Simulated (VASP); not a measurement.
A run of VASP 6.6.1:

Contents of POSCAR:

```
TlCl
1.0
    0.0000000000      3.2195507644      3.2195507644
    3.2195507644      0.0000000000      3.2195507644
    3.2195507644      3.2195507644      0.0000000000
Tl Cl
1 1
Direct
    0.0000000000      0.0000000000      0.0000000000
    0.5000000000      0.5000000000      0.5000000000
```

The input INCAR.step1:

```
PREC = Accurate ; ENCUT = 520
EDIFF = 1E-5 ; ISMEAR = -1
SIGMA = 0.05 ; LREAL = F
LASPH = T ; NELM = 100
ALGO = Normal ; ISIF = 2
LWAVE = T ; LCHARG = F
NBANDS = 17 ; GGA = PE
```

The input INCAR.step2:

```
PREC = Accurate ; ENCUT = 520
EDIFF = 1E-6 ; ISMEAR = -1
SIGMA = 0.05 ; LREAL = F
LASPH = T ; NELM = 100
ALGO = Normal ; ISIF = 2
LWAVE = F ; LCHARG = F
GGA = PE ; LHFCALC = T
HFSCREEN = 0.2 ; AEXX = 0.1
PRECFOCK = Fast ; NBANDS = 17
ISTART = 1
```

File KPOINTS:

```
regular mesh
0
Gamma
  4 4 4
```

Potentials or basis: VASP PAW PBE potentials, release 64 (Tl_d, Cl).

Launch:

```bash
$ cat potpaw_PBE.64/Tl_d/POTCAR potpaw_PBE.64/Cl/POTCAR > POTCAR
$ cp INCAR.step1 INCAR
$ mpirun -np 1 vasp_std > vasp.out
$ cp INCAR.step2 INCAR
$ mpirun -np 1 vasp_std > vasp.out
```

Hardware: 1 thread of Intel(R) Xeon(R) 6975P-C (Granite Rapids), on a shared host.

Problem. How long does it take, and how much memory?

Solution. It took 78 s on 1 thread of Intel(R) Xeon(R) 6975P-C (Granite Rapids) (shared host), peak memory 0.3 GiB. Counts: scf iterations 6, k points 8.
